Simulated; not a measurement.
# Ni (P6_3/mmc): settings compared, part 3 of 3

## (5) Band structure, LDA+U, collinear spin, random start

Contents of run.py:

```python
import json

import ase.io
import numpy as np

import dft as az

atoms = ase.io.read("Ni.cif")
atoms.info.pop("occupancy", None)
atoms.set_initial_magnetic_moments([-0.02, 1.08])

calculation = (
    az.Crystal.from_ase(atoms)
    .calculation()
    .kpoints(12, 12, 7)
    .functional("lda")
    .pseudopotentials(kind="paw", level="accurate")
    .hubbard(projectors="all-electron-ortho-atomic")
    .hubbard("Ni", "d", u_eff=3.5)
    .spin("collinear")
    .scf(extra_bands=6)
    .occupations(method="cold", width=0.025)
    .band_structure(path=(((0.0, 0.0, 0.0), (0.5, 0.0, 0.0), (0.3333333333, 0.3333333333, 0.0), (0.0, 0.0, 0.0),
        (0.0, 0.0, 0.5), (0.5, 0.0, 0.5), (0.3333333333, 0.3333333333, 0.5), (0.0, 0.0, 0.5)), ((0.5, 0.0, 0.5),
        (0.5, 0.0, 0.0)), ((0.3333333333, 0.3333333333, 0.0), (0.3333333333, 0.3333333333, 0.5))), intervals=14)
    .forces()
    .stress()
    .band_table(publish=True)
)
outcome = calculation.run(threads=2, events_out="events.jsonl")

report = outcome.report
for line in open("events.jsonl"):
    event = json.loads(line)
    if event["event"] == "scf_iter":
        d = event["data"]
        print(f"SCF {d['iter']:3d}  HF = {d['harris_foulkes_ev']:.6f} eV  dr2 = {d['dr2_ev']:.2e} eV")
    elif event["event"] in ("relax_step", "md_step"):
        d = event["data"]
        print(f"{event['event']} {d['step']:3d}  E = {d['lagrangian_ev']:.6f} eV")
np.set_printoptions(precision=5, suppress=True, linewidth=110)
print("converged:", report["converged"], "after", report["n_iterations"], "iterations")
print(f"free energy {report['free_energy_ev']:.6f} eV, Fermi level {report['fermi_energy_ev']:.4f} eV")
for key in ("band_edges_ev", "magnetization_mub", "site_moments_mub", "site_moments_nc_mub", "forces_ev_ang",
                "stress_gpa"):
    if report.get(key) is not None:
        print(key, np.array(report[key]), sep="\n")
```

Contents of Ni.cif:

```cif
data_Ni
_cell_length_a 2.44802290
_cell_length_b 2.44802290
_cell_length_c 4.07280757
_cell_angle_alpha 90.00000000
_cell_angle_beta 90.00000000
_cell_angle_gamma 120.00000000
_space_group_name_H-M_alt 'P6_3/mmc'
_space_group_name_Hall '-P 6c 2c'
_space_group_IT_number 194
loop_
_space_group_symop_operation_xyz
'x,y,z'
'-x,-y,-z'
'x-y,x,z+1/2'
'-x+y,-x,-z+1/2'
'-y,x-y,z'
'y,-x+y,-z'
'-x,-y,z+1/2'
'x,y,-z+1/2'
'-x+y,-x,z'
'x-y,x,-z'
'y,-x+y,z+1/2'
'-y,x-y,-z+1/2'
'-y,-x,-z+1/2'
'y,x,z+1/2'
'-x,-x+y,-z'
'x,x-y,z'
'-x+y,y,-z+1/2'
'x-y,-y,z+1/2'
'y,x,-z'
'-y,-x,z'
'x,x-y,-z+1/2'
'-x,-x+y,z+1/2'
'x-y,-y,-z'
'-x+y,y,z'
loop_
_atom_site_label
_atom_site_type_symbol
_atom_site_symmetry_multiplicity
_atom_site_Wyckoff_symbol
_atom_site_fract_x
_atom_site_fract_y
_atom_site_fract_z
_atom_site_occupancy
Ni1 Ni 2 c 0.6666666667 0.3333333333 0.7500000000 1
```

Potentials or basis: built-in PAW accurate.

Started as:

```
python run.py
```

Standard output:

```text
DeckWarning: basis.ecutwfc = 1080 eV, auto-derived from the records' recommended cutoffs: set by Ni (high level, which level: accurate takes where it reads no accurate dataset)
PlacementWarning: RAYON_NUM_THREADS=2 ignored (pool sized by the plan → 2); use plan(threads=…)
RunWarning: the starting moments were not kept: 1 of 2 ended reversed and 1 kept their direction, counting a site from 0.1 of the cell's largest site moment. The largest reversed, site 0 (counted from 0, in the order of the report's site_moments_mub), started with -0.02 μB and closes at +7.1e-1 μB in its sphere. The SCF closed on another magnetic arrangement than the starting moments describe; that does not show which of the two [...]
SCF   1  HF = -11542.971869 eV  dr2 = 1.78e+00 eV
SCF   2  HF = -11543.270344 eV  dr2 = 4.98e+00 eV
SCF   3  HF = -11543.125576 eV  dr2 = 2.24e-01 eV
SCF   4  HF = -11543.160605 eV  dr2 = 1.68e-02 eV
SCF   5  HF = -11543.188339 eV  dr2 = 2.55e-02 eV
SCF   6  HF = -11543.204660 eV  dr2 = 1.56e-02 eV
SCF   7  HF = -11543.219526 eV  dr2 = 1.37e-02 eV
SCF   8  HF = -11543.232374 eV  dr2 = 1.08e-02 eV
SCF   9  HF = -11543.243300 eV  dr2 = 4.69e-04 eV
SCF  10  HF = -11543.255554 eV  dr2 = 2.25e-03 eV
[... 16 lines left out ...]
SCF  27  HF = -11543.300664 eV  dr2 = 5.65e-05 eV
SCF  28  HF = -11543.300903 eV  dr2 = 1.10e-04 eV
SCF  29  HF = -11543.301355 eV  dr2 = 4.87e-05 eV
SCF  30  HF = -11543.301364 eV  dr2 = 4.17e-05 eV
SCF  31  HF = -11543.301500 eV  dr2 = 5.31e-06 eV
SCF  32  HF = -11543.301503 eV  dr2 = 1.81e-06 eV
SCF  33  HF = -11543.301503 eV  dr2 = 6.30e-07 eV
SCF  34  HF = -11543.301504 eV  dr2 = 3.61e-08 eV
SCF  35  HF = -11543.301504 eV  dr2 = 1.45e-08 eV
SCF  36  HF = -11543.301504 eV  dr2 = 1.49e-08 eV
converged: True after 36 iterations
free energy -11543.301504 eV, Fermi level 18.3407 eV
magnetization_mub
1.3494456638160628
site_moments_mub
[0.71231 0.71235]
forces_ev_ang
[[-0.  0. -0.]
 [ 0. -0.  0.]]
stress_gpa
[[-10.21867  -0.       -0.     ]
 [ -0.      -10.21867   0.     ]
 [ -0.        0.       -8.84524]]
```

bands.tsv:

```text
[... 151 lines left out ...]
```

Run time: 72 s. Hardware: 2 threads of Arm Neoverse V1, shared host; peak memory 0.72 GiB.

Results:

```
Free energy            : -11543.3015 eV
Pressure               : -9.8 GPa
Band gap on the k mesh : none (metal or under the smearing width)
Net moment             : 1.35 μB per cell
Absolute moment        : 1.53 μB per cell
Site moments           : Ni +0.71 μB
```

Levels at the corners of the path, in eV from the Fermi level:
Spin up:
| point | band 15 | band 16 | band 17 | band 18 | band 19 | band 20 | band 21 | band 22 |
| --- | --- | --- | --- | --- | --- | --- | --- | --- |
| Γ | -2.80 | -2.18 | -2.18 | -1.20 | -1.20 | -0.05 | 5.98 | 23.49 |
| M | -2.81 | -1.16 | -1.04 | -1.02 | 1.42 | 3.51 | 9.97 | 10.45 |
| K | -2.53 | -1.57 | -1.57 | -1.29 | 5.09 | 5.75 | 5.75 | 12.68 |
| Γ | -2.80 | -2.18 | -2.18 | -1.20 | -1.20 | -0.05 | 5.98 | 23.49 |
| A | -3.10 | -3.10 | -1.52 | -1.52 | -1.52 | -1.52 | 14.74 | 14.74 |
| L | -1.59 | -1.59 | -1.09 | -1.09 | 1.92 | 1.92 | 7.56 | 7.56 |
| H | -2.37 | -2.36 | -1.33 | -1.33 | 6.21 | 6.21 | 7.87 | 7.87 |
| A | -3.10 | -3.10 | -1.52 | -1.52 | -1.52 | -1.52 | 14.74 | 14.74 |
| L | -1.59 | -1.59 | -1.09 | -1.09 | 1.92 | 1.92 | 7.56 | 7.56 |
| M | -2.81 | -1.16 | -1.04 | -1.02 | 1.42 | 3.51 | 9.97 | 10.45 |
| K | -2.53 | -1.57 | -1.57 | -1.29 | 5.09 | 5.75 | 5.75 | 12.68 |
| H | -2.37 | -2.36 | -1.33 | -1.33 | 6.21 | 6.21 | 7.87 | 7.87 |
Spin down:
| point | band 14 | band 15 | band 16 | band 17 | band 18 | band 19 |
| --- | --- | --- | --- | --- | --- | --- |
| Γ | -1.47 | -1.47 | -1.45 | -1.45 | -0.43 | -0.43 |
| M | -1.70 | -1.13 | -0.24 | 0.26 | 0.39 | 2.26 |
| K | -2.60 | -1.24 | -0.52 | 0.20 | 0.20 | 5.48 |
| Γ | -1.47 | -1.47 | -1.45 | -1.45 | -0.43 | -0.43 |
| A | -1.89 | -1.88 | -1.88 | -0.66 | -0.66 | -0.66 |
| L | -1.38 | -0.06 | -0.06 | 0.33 | 0.33 | 2.14 |
| H | -2.36 | -1.29 | -1.29 | 0.34 | 0.34 | 6.53 |
| A | -1.89 | -1.88 | -1.88 | -0.66 | -0.66 | -0.66 |
| L | -1.38 | -0.06 | -0.06 | 0.33 | 0.33 | 2.14 |
| M | -1.70 | -1.13 | -0.24 | 0.26 | 0.39 | 2.26 |
| K | -2.60 | -1.24 | -0.52 | 0.20 | 0.20 | 5.48 |
| H | -2.36 | -1.29 | -1.29 | 0.34 | 0.34 | 6.53 |

Eigenvalues of the final occupation matrices:
```csv
site,spin,trace,eigenvalues
site 1,1,4.81,0.96 0.96 0.96 0.96 0.96
site 1,2,4.09,0.67 0.79 0.79 0.92 0.92
site 2,1,4.81,0.96 0.96 0.96 0.96 0.96
site 2,2,4.09,0.67 0.79 0.79 0.92 0.92
```

Caveat: the magnetic or orbital state may not be the lowest; the U is typed as a test and isn't derived for this compound; the starting moments weren't kept. The state reached can hang on the start; a lower one may exist.

## (6) Summary

| task | level | potentials or basis | spin | U | cutoff (eV) | smearing | driver | hubbard projectors | double counting | points for each segment of the path | gap on the mesh (eV) | pressure (GPa) | moment (μB) |
| --- | --- | --- | --- | --- | --- | --- | --- | --- | --- | --- | --- | --- | --- |
| ladder of functionals | r2SCAN+D3(BJ)+U | built-in PAW polarizable | collinear, program default start | Ni d U = 1 eV | 500 | fermi-dirac 0.05 eV | chain | ortho-atomic | fll | - | none | -2.5 | 1.52 |
| ladder of functionals | r2SCAN+D3(BJ)+U | built-in PAW polarizable | collinear, program default start | Ni d U = 1 eV | 500 | fermi-dirac 0.05 eV | - | ortho-atomic | fll | - | none | -2.5 | 1.52 |
| band structure | LDA+U | built-in PAW accurate | collinear, random start | Ni d U = 3.5 eV | 1080 | cold 0.025 eV | chain | all-electron-ortho-atomic | fll (the default) | 14 | none | -9.8 | 1.35 |

Alike in all rows: cell as given; k mesh 12 × 12 × 7.

Caveats: the magnetic or orbital state may not be the lowest; the U is typed as a test and isn't derived for this compound; pairwise dispersion overbinds metals, which lowers pressure and volume (some runs); the dispersion damping was fitted for another functional or another form of the correction (some runs); the PAW data sets were made with another functional, which shifts forces and pressure a little (some runs); the PAW data sets come from PBE, with cores solved anew for the run's functional, which leaves a small shift of forces and pressure (some runs); the starting moments weren't kept (some runs).

Total energies depend on the potentials used, so only differences within one code and one set of settings carry meaning.
